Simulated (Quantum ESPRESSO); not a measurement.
# BiTeBr (P3m1) in Quantum ESPRESSO: a series of runs

Runs on BiTeBr. Level: LDA. Tasks: single point, equation of state.

Program: Quantum ESPRESSO 7.5. These are calculated values, not measurements. Logs are shortened: lines on timing, memory, paths and dates and some standing lists are left out, and cuts for length are marked.

## Step 1: Starting point

The structure is trigonal, space group P3m1 (No. 156). The conventional cell has a = 4.310 Å, b = 4.310 Å, c = 6.808 Å, α = 90.00°, β = 90.00°, γ = 120.00°. Bi (site symmetry 3m) has 3 Te at 3.03 Å and 3 Br at 3.11 Å as nearest neighbours. Around Te (site symmetry 3m) lie 3 Bi at 3.03 Å. Around Br (site symmetry 3m) lie 3 Bi at 3.11 Å.

The cell is a database's computed one.

## Step 2: Single point, LDA, 34.31 Å³/atom

pw.in

```
&CONTROL
  calculation = 'scf'
  prefix = 'pwscf'
  outdir = './tmp'
  pseudo_dir = './pseudo'
  tstress = .true.
  disk_io = 'nowf'
/
&SYSTEM
  ibrav = 0
  nat = 3
  ntyp = 3
  ecutwfc = 80
  nbnd = 27
  occupations = 'smearing'
  smearing = 'fd'
  degauss = 0.00367493
/
&ELECTRONS
  conv_thr = 6d-10
  electron_maxstep = 120
  mixing_beta = 0.5
/
ATOMIC_SPECIES
Bi   208.9804 Bi.upf
Te   127.6000 Te.upf
Br    79.9040 Br.upf
CELL_PARAMETERS angstrom
   4.2216489313    0.0000000000    0.0000000000
  -2.1108244656    3.6560552204    0.0000000000
   0.0000000000    0.0000000000    6.6688000776
ATOMIC_POSITIONS crystal
Bi     0.0000000000    0.0000000000    0.0061479500
Te     0.3333333333    0.6666666667    0.2609319900
Br     0.6666666667    0.3333333333    0.7329200600
K_POINTS automatic
7 7 4 0 0 0
```

Potentials or basis: PseudoDojo 0.4.1 SR LDA standard.

On the command line:

```sh
$ OMP_NUM_THREADS=1 mpirun -n 2 pw.x -nk 2 -in pw.in > pw.out
```

pw.out:

```text
This program is part of the open-source Quantum ESPRESSO suite
     for quantum simulation of materials; please cite
         "P. Giannozzi et al., J. Phys.:Condens. Matter 21 395502 (2009);
         "P. Giannozzi et al., J. Phys.:Condens. Matter 29 465901 (2017);
         "P. Giannozzi et al., J. Chem. Phys. 152 154105 (2020);
     in publications or presentations arising from this work. More details at

     Message from routine setup:
     using ibrav=0 with symmetry is DISCOURAGED, use correct ibrav instead

     K-points division:     npool     =       2
     Subspace diagonalization in iterative solution of the eigenvalue problem:
     a serial algorithm will be used

     G-vector sticks info
     --------------------
     sticks:   dense  smooth     PW     G-vecs:    dense   smooth      PW
     Sum        1393    1393    385                67175    67175    9975

     Using Slab Decomposition

     bravais-lattice index     =            0
     lattice parameter (alat)  =       7.9778  a.u.
     unit-cell volume          =     694.6070 (a.u.)^3
     number of atoms/cell      =            3
     number of atomic types    =            3
     number of electrons       =        38.00
     number of Kohn-Sham states=           27
     kinetic-energy cutoff     =      80.0000  Ry
     charge density cutoff     =     320.0000  Ry
     scf convergence threshold =      6.0E-10
     mixing beta               =       0.5000
     number of iterations used =            8  plain     mixing
     Exchange-correlation= SLA  PW   NOGX NOGC
                           (   1   4   0   0   0   0   0)

     celldm(1)=   7.977760  celldm(2)=   0.000000  celldm(3)=   0.000000
     celldm(4)=   0.000000  celldm(5)=   0.000000  celldm(6)=   0.000000

     crystal axes: (cart. coord. in units of alat)
               a(1) = (   1.000000   0.000000   0.000000 )
               a(2) = (  -0.500000   0.866025   0.000000 )
               a(3) = (   0.000000   0.000000   1.579667 )

     reciprocal axes: (cart. coord. in units 2 pi/alat)
               b(1) = (  1.000000  0.577350 -0.000000 )
               b(2) = (  0.000000  1.154701  0.000000 )
               b(3) = (  0.000000 -0.000000  0.633045 )

     PseudoPot. # 1 for Bi read from file:
     Bi.upf
     Pseudo is Norm-conserving + core correction, Zval = 15.0
     Generated using ONCVPSP code by D. R. Hamann
     Using radial grid of 1454 points,  6 beta functions with:
                l(1) =   0
                l(2) =   0
                l(3) =   1
                l(4) =   1
                l(5) =   2
                l(6) =   2

     PseudoPot. # 2 for Te read from file:
     Te.upf
     Pseudo is Norm-conserving + core correction, Zval = 16.0
     Generated using ONCVPSP code by D. R. Hamann
     Using radial grid of 1278 points,  6 beta functions with:
                l(1) =   0
                l(2) =   0
                l(3) =   1
                l(4) =   1
                l(5) =   2
                l(6) =   2

     PseudoPot. # 3 for Br read from file:
     Br.upf
     Pseudo is Norm-conserving + core correction, Zval =  7.0
     Generated using ONCVPSP code by D. R. Hamann
     Using radial grid of 1084 points,  6 beta functions with:
                l(1) =   0
                l(2) =   0
                l(3) =   1
                l(4) =   1
                l(5) =   2
                l(6) =   2

     atomic species   valence    mass     pseudopotential
     Bi               15.00   208.98040     Bi( 1.00)
     Te               16.00   127.60000     Te( 1.00)
     Br                7.00    79.90400     Br( 1.00)

      6 Sym. Ops. (no inversion) found

   Cartesian axes

     site n.     atom                  positions (alat units)
         1        Bi     tau(   1) = (   0.0000000   0.0000000   0.0097117  )
         2        Te     tau(   2) = (  -0.0000000   0.5773503   0.4121857  )
         3        Br     tau(   3) = (   0.5000000   0.2886751   1.1577697  )

     number of k points=    28  Fermi-Dirac smearing, width (Ry)=  0.0037
                       cart. coord. in units 2pi/alat
        k(    1) = (   0.0000000   0.0000000   0.0000000), wk =   0.0102041
        k(    2) = (   0.0000000   0.0000000   0.1582612), wk =   0.0204082
        k(    3) = (   0.0000000   0.0000000  -0.3165224), wk =   0.0102041
        k(    4) = (   0.0000000   0.1649572   0.0000000), wk =   0.0612245
        k(    5) = (   0.0000000   0.1649572   0.1582612), wk =   0.0612245
        k(    6) = (   0.0000000   0.1649572  -0.3165224), wk =   0.0612245
[... 20 lines left out ...]
        k(   27) = (   0.0000000  -0.4948717   0.1582612), wk =   0.0612245
        k(   28) = (  -0.1428571  -0.4123930   0.1582612), wk =   0.1224490

     Dense  grid:    67175 G-vectors     FFT dimensions: (  45,  45,  72)

     Initial potential from superposition of free atoms

     starting charge      37.9991, renormalised to      38.0000
     Starting wfcs are   22 randomized atomic wfcs +    5 random wfcs

     Self-consistent Calculation

     iteration #  1     ecut=    80.00 Ry     beta= 0.50
     Davidson diagonalization with overlap
     ethr =  1.00E-02,  avg # of iterations =  6.3

     Threshold (ethr) on eigenvalues was too large:
     Diagonalizing with lowered threshold

     Davidson diagonalization with overlap
     ethr =  2.09E-04,  avg # of iterations =  3.9

     total energy              =    -404.74287143 Ry
     estimated scf accuracy    <       0.07660679 Ry

     iteration #  2     ecut=    80.00 Ry     beta= 0.50
     Davidson diagonalization with overlap
     ethr =  2.02E-04,  avg # of iterations =  2.7

     total energy              =    -404.75961510 Ry
     estimated scf accuracy    <       0.04054567 Ry

     iteration #  3     ecut=    80.00 Ry     beta= 0.50
     Davidson diagonalization with overlap
     ethr =  1.07E-04,  avg # of iterations =  2.3

     total energy              =    -404.76747121 Ry
     estimated scf accuracy    <       0.00305558 Ry

     iteration #  4     ecut=    80.00 Ry     beta= 0.50
     Davidson diagonalization with overlap
     ethr =  8.04E-06,  avg # of iterations =  3.9

     total energy              =    -404.76783874 Ry
     estimated scf accuracy    <       0.00117320 Ry

     iteration #  5     ecut=    80.00 Ry     beta= 0.50
     Davidson diagonalization with overlap
     ethr =  3.09E-06,  avg # of iterations =  2.8
[... 8 lines left out ...]
     total energy              =    -404.76804894 Ry
     estimated scf accuracy    <       0.00000139 Ry

     iteration #  7     ecut=    80.00 Ry     beta= 0.50
     Davidson diagonalization with overlap
     ethr =  3.65E-09,  avg # of iterations =  2.1

     total energy              =    -404.76804921 Ry
     estimated scf accuracy    <       0.00000009 Ry

     iteration #  8     ecut=    80.00 Ry     beta= 0.50
     Davidson diagonalization with overlap
     ethr =  2.42E-10,  avg # of iterations =  2.2

     total energy              =    -404.76804923 Ry
     estimated scf accuracy    <          5.3E-09 Ry

     iteration #  9     ecut=    80.00 Ry     beta= 0.50
     Davidson diagonalization with overlap
     ethr =  1.38E-11,  avg # of iterations =  2.1

     End of self-consistent calculation

          k = 0.0000 0.0000 0.0000 (  8387 PWs)   bands (ev):

   -29.6478 -29.6478 -29.6274 -29.6274 -29.6177 -16.1853 -16.1853 -16.1639
   -16.1605 -16.1605  -8.4271  -5.9577  -2.1287   4.2640   4.3557   4.3557
     5.4544   5.6500   5.6500   7.8170   8.7325   8.7325  12.5855  13.4558
    14.0803  14.1569  14.1569

          k = 0.0000 0.0000 0.1583 (  8400 PWs)   bands (ev):

   -29.6478 -29.6478 -29.6274 -29.6274 -29.6177 -16.1853 -16.1853 -16.1639
   -16.1605 -16.1605  -8.4091  -6.0248  -2.0019   3.8660   4.3447   4.3447
     5.6990   5.6990   5.8819   7.6434   8.6265   8.6265  12.6153  13.3217
    13.8413  13.8413  14.6597

          k = 0.0000 0.0000-0.3165 (  8412 PWs)   bands (ev):

   -29.6478 -29.6478 -29.6274 -29.6274 -29.6177 -16.1853 -16.1853 -16.1638
   -16.1605 -16.1605  -8.3905  -6.0902  -1.8728   3.5676   4.3342   4.3342
     5.7495   5.7495   6.2606   7.4182   8.5219   8.5219  12.3925  13.6266
    13.6266  14.0910  14.3524

          k = 0.0000 0.1650 0.0000 (  8405 PWs)   bands (ev):

   -29.6478 -29.6474 -29.6275 -29.6274 -29.6175 -16.1883 -16.1820 -16.1630
   -16.1611 -16.1602  -8.3454  -5.8222  -2.2310   3.3232   4.0543   4.1114
     5.3879   5.5719   5.9422   8.1223   8.8068   8.9747  12.4699  13.3824
    13.6422  14.2214  14.5081

          k = 0.0000 0.1650 0.1583 (  8413 PWs)   bands (ev):
[... 118 lines left out ...]
          k = 0.2857 0.4949 0.0000 (  8391 PWs)   bands (ev):

   -29.6470 -29.6463 -29.6279 -29.6277 -29.6165 -16.1944 -16.1829 -16.1635
   -16.1589 -16.1501  -7.9234  -4.5363  -3.6487   2.4137   2.6498   3.1706
     3.9868   4.5590   5.2545   9.6229  10.2271  10.2682  12.3672  12.8406
    14.3360  15.4489  16.2926

          k = 0.2857 0.4949 0.1583 (  8393 PWs)   bands (ev):

   -29.6470 -29.6463 -29.6279 -29.6277 -29.6165 -16.1944 -16.1829 -16.1635
   -16.1589 -16.1501  -7.9216  -4.5330  -3.6462   2.1957   2.5140   2.9676
     4.3616   5.0019   5.5587   9.0185   9.8374  10.1609  12.5815  13.0241
    14.5014  15.1603  15.8085

          k = 0.2857 0.4949-0.3165 (  8384 PWs)   bands (ev):

   -29.6470 -29.6463 -29.6279 -29.6277 -29.6165 -16.1945 -16.1830 -16.1635
   -16.1589 -16.1500  -7.9198  -4.5296  -3.6438   2.0857   2.3204   2.8152
     4.9035   5.2940   5.8111   8.5890   9.4490   9.8397  12.9248  13.5054
    13.8961  14.6262  15.7964

          k = 0.0000-0.1650 0.1583 (  8413 PWs)   bands (ev):

   -29.6478 -29.6474 -29.6275 -29.6274 -29.6175 -16.1883 -16.1820 -16.1630
   -16.1611 -16.1602  -8.3298  -5.8813  -2.1337   3.3470   3.9364   4.1028
     5.1629   5.6174   6.1932   7.9481   8.8389   9.0560  12.1879  13.3686
    13.9354  14.3186  14.4118

          k = 0.0000-0.3299 0.1583 (  8391 PWs)   bands (ev):

   -29.6477 -29.6466 -29.6278 -29.6274 -29.6170 -16.1962 -16.1762 -16.1670
   -16.1579 -16.1550  -8.1422  -5.4758  -2.5720   2.3425   3.3071   3.6924
     5.1901   5.3375   5.8386   8.1334   9.3184   9.4504  11.4511  13.9183
    14.5325  15.3035  15.5527

          k = 0.0000-0.4949 0.1583 (  8390 PWs)   bands (ev):

   -29.6477 -29.6459 -29.6280 -29.6275 -29.6166 -16.2032 -16.1738 -16.1698
   -16.1537 -16.1499  -7.9819  -4.9449  -3.2181   1.8585   3.1231   3.4188
     4.8803   5.1330   5.2974   8.4700   9.4964   9.5757  11.2374  14.4175
    15.1859  15.7242  16.4758

          k =-0.1429-0.4124 0.1583 (  8395 PWs)   bands (ev):

   -29.6475 -29.6462 -29.6279 -29.6275 -29.6167 -16.1978 -16.1774 -16.1670
   -16.1580 -16.1507  -8.0203  -5.0958  -3.0219   2.1039   3.0320   3.3633
     4.5013   5.1671   5.8412   8.6149   9.5326   9.7450  11.6148  13.5573
    14.7121  15.2905  15.7037

     the Fermi energy is     6.8679 ev

!    total energy              =    -404.76804923 Ry
     estimated scf accuracy    <          5.6E-10 Ry
     smearing contrib. (-TS)   =      -0.00000002 Ry
     internal energy E=F+TS    =    -404.76804921 Ry

     The total energy is F=E-TS. E is the sum of the following terms:
     one-electron contribution =    -200.89512506 Ry
     hartree contribution      =     115.44854516 Ry
     xc contribution           =    -101.65941868 Ry
     ewald contribution        =    -217.66205063 Ry

     convergence has been achieved in   9 iterations

     Computing stress (Cartesian axis) and pressure

          total   stress  (Ry/bohr**3)                   (kbar)     P=        3.79
   0.00003003  -0.00000000   0.00000000            4.42       -0.00        0.00
  -0.00000000   0.00003003   0.00000000           -0.00        4.42        0.00
   0.00000000   0.00000000   0.00001730            0.00        0.00        2.54

=------------------------------------------------------------------------------=
   JOB DONE.
=------------------------------------------------------------------------------=
```

Run time: 2 min. Hardware: 2 MPI ranks of AMD EPYC, shared host; peak memory 0.3 GiB.

What came out:

- Free energy: -5507.1499 eV
- Pressure: 0.4 GPa
- Band gap on the k mesh: 1.16 eV, direct

Caveat: spin-orbit coupling is left out, which as a rule narrows the gap of such compounds by several tenths of an eV; an odd mesh through Γ misses points on the zone boundary, where band edges often lie.

## Step 3: Single point, LDA, 35.04 Å³/atom

Edit pw.in of step 2 so:

```diff
@@ -28,5 +28,5 @@
 CELL_PARAMETERS angstrom
-   4.2216489313    0.0000000000    0.0000000000
-  -2.1108244656    3.6560552204    0.0000000000
-   0.0000000000    0.0000000000    6.6688000776
+   4.2513798329    0.0000000000    0.0000000000
+  -2.1256899164    3.6818029364    0.0000000000
+   0.0000000000    0.0000000000    6.7157650058
 ATOMIC_POSITIONS crystal
```

Potentials or basis: PseudoDojo 0.4.1 SR LDA standard.

On the command line:

```sh
$ OMP_NUM_THREADS=1 mpirun -n 2 pw.x -nk 2 -in pw.in > pw.out
```

Wall time 2.2 min (2 MPI ranks of AMD EPYC, shared host); peak memory 0.32 GiB.

It converged, with:

```yaml
Free_energy: -5507.1484 eV
Pressure: -0.6 GPa
Band_gap_on_the_k_mesh: 1.16 eV, direct
```

Caveat: spin-orbit coupling is left out, which as a rule narrows the gap of such compounds by several tenths of an eV; an odd mesh through Γ misses points on the zone boundary, where band edges often lie.

## Step 4: Single point, LDA, 35.77 Å³/atom

Edit pw.in of step 3 so:

```diff
@@ -28,5 +28,5 @@
 CELL_PARAMETERS angstrom
-   4.2513798329    0.0000000000    0.0000000000
-  -2.1256899164    3.6818029364    0.0000000000
-   0.0000000000    0.0000000000    6.7157650058
+   4.2807006204    0.0000000000    0.0000000000
+  -2.1403503102    3.7071954832    0.0000000000
+   0.0000000000    0.0000000000    6.7620820901
 ATOMIC_POSITIONS crystal
```

On the command line:

```sh
$ OMP_NUM_THREADS=1 mpirun -n 2 pw.x -nk 2 -in pw.in > pw.out
```

Wall time 2.7 min (2 MPI ranks of AMD EPYC, shared host); peak memory 0.32 GiB.

Results (log left out):

| Item | Value |
| --- | --- |
| Free energy | -5507.1345 eV |
| Pressure | -1.4 GPa |
| Band gap on the k mesh | 1.15 eV, direct |

Caveat: spin-orbit coupling is left out, which as a rule narrows the gap of such compounds by several tenths of an eV; an odd mesh through Γ misses points on the zone boundary, where band edges often lie.

## Step 5: Single point, LDA, 36.50 Å³/atom

Edit pw.in of step 4 so:

```diff
@@ -28,5 +28,5 @@
 CELL_PARAMETERS angstrom
-   4.2807006204    0.0000000000    0.0000000000
-  -2.1403503102    3.7071954832    0.0000000000
-   0.0000000000    0.0000000000    6.7620820901
+   4.3096251506    0.0000000000    0.0000000000
+  -2.1548125753    3.7322448612    0.0000000000
+   0.0000000000    0.0000000000    6.8077732200
 ATOMIC_POSITIONS crystal
```

On the command line:

```sh
$ OMP_NUM_THREADS=1 mpirun -n 2 pw.x -nk 2 -in pw.in > pw.out
```

Run time: 2.4 min. Hardware: 2 MPI ranks of AMD EPYC, shared host; peak memory 0.32 GiB.

Results (log left out):

| Item | Value |
| --- | --- |
| Free energy | -5507.1095 eV |
| Pressure | -2.2 GPa |
| Band gap on the k mesh | 1.15 eV, direct |

Caveat: spin-orbit coupling is left out, which as a rule narrows the gap of such compounds by several tenths of an eV; an odd mesh through Γ misses points on the zone boundary, where band edges often lie.

## Step 6: Single point, LDA, 37.23 Å³/atom

Edit pw.in of step 5 so:

```diff
@@ -28,5 +28,5 @@
 CELL_PARAMETERS angstrom
-   4.3096251506    0.0000000000    0.0000000000
-  -2.1548125753    3.7322448612    0.0000000000
-   0.0000000000    0.0000000000    6.8077732200
+   4.3381665463    0.0000000000    0.0000000000
+  -2.1690832731    3.7569624349    0.0000000000
+   0.0000000000    0.0000000000    6.8528591248
 ATOMIC_POSITIONS crystal
```

Potentials or basis: PseudoDojo 0.4.1 SR LDA standard.

On the command line:

```sh
$ OMP_NUM_THREADS=1 mpirun -n 2 pw.x -nk 2 -in pw.in > pw.out
```

Run time: 2.5 min. Hardware: 2 MPI ranks of AMD EPYC, shared host; peak memory 0.32 GiB.

Results (log left out):

```yaml
Free_energy: -5507.0747 eV
Pressure: -2.9 GPa
Band_gap_on_the_k_mesh: 1.15 eV, direct
```

Caveat: spin-orbit coupling is left out, which as a rule narrows the gap of such compounds by several tenths of an eV; an odd mesh through Γ misses points on the zone boundary, where band edges often lie.

## Step 7: Single point, LDA, 37.96 Å³/atom

Edit pw.in of step 6 so:

```diff
@@ -28,5 +28,5 @@
 CELL_PARAMETERS angstrom
-   4.3381665463    0.0000000000    0.0000000000
-  -2.1690832731    3.7569624349    0.0000000000
-   0.0000000000    0.0000000000    6.8528591248
+   4.3663372483    0.0000000000    0.0000000000
+  -2.1831686241    3.7813589785    0.0000000000
+   0.0000000000    0.0000000000    6.8973594569
 ATOMIC_POSITIONS crystal
```

On the command line:

```sh
$ OMP_NUM_THREADS=1 mpirun -n 2 pw.x -nk 2 -in pw.in > pw.out
```

Run time: 2.2 min. Hardware: 2 MPI ranks of AMD EPYC, shared host; peak memory 0.32 GiB.

Results (log left out):

```yaml
Free_energy: -5507.0311 eV
Pressure: -3.5 GPa
Band_gap_on_the_k_mesh: 1.14 eV, direct
```

Caveat: spin-orbit coupling is left out, which as a rule narrows the gap of such compounds by several tenths of an eV; an odd mesh through Γ misses points on the zone boundary, where band edges often lie.

## Step 8: Single point, LDA, 38.69 Å³/atom

Edit pw.in of step 7 so:

```diff
@@ -28,5 +28,5 @@
 CELL_PARAMETERS angstrom
-   4.3663372483    0.0000000000    0.0000000000
-  -2.1831686241    3.7813589785    0.0000000000
-   0.0000000000    0.0000000000    6.8973594569
+   4.3941490634    0.0000000000    0.0000000000
+  -2.1970745317    3.8054447169    0.0000000000
+   0.0000000000    0.0000000000    6.9412928673
 ATOMIC_POSITIONS crystal
```

On the command line:

```sh
$ OMP_NUM_THREADS=1 mpirun -n 2 pw.x -nk 2 -in pw.in > pw.out
```

It took 2.3 min on 2 MPI ranks of AMD EPYC, shared host; peak memory 0.34 GiB.

It converged, with:

```yaml
Free_energy: -5506.9797 eV
Pressure: -4.0 GPa
Band_gap_on_the_k_mesh: 1.14 eV, direct
```

Caveat: spin-orbit coupling is left out, which as a rule narrows the gap of such compounds by several tenths of an eV; an odd mesh through Γ misses points on the zone boundary, where band edges often lie.

## Step 9: Equation of state, LDA

Potentials or basis: PseudoDojo 0.4.1 SR LDA standard.

No new run: the results of the series are fitted here.

What came out:

| Item | Value |
| --- | --- |
| Equilibrium volume | 34.59 Å³/atom |
| Bulk modulus at fixed shape and positions | 46 GPa |
| Pressure derivative of the bulk modulus | 4.6 |

Energy against volume, from the lowest point:
```csv
volume (Å³/atom),energy (meV/atom)
34.310,0.00
35.040,0.48
35.770,5.12
36.500,13.45
37.230,25.07
37.960,39.60
38.690,56.73
```

Caveat: the cell was scaled at fixed shape and fractional positions, which overstates the stiffness of a crystal with free parameters, most of all of layers and chains; spin-orbit coupling is left out, which moves the levels of the heavy elements.
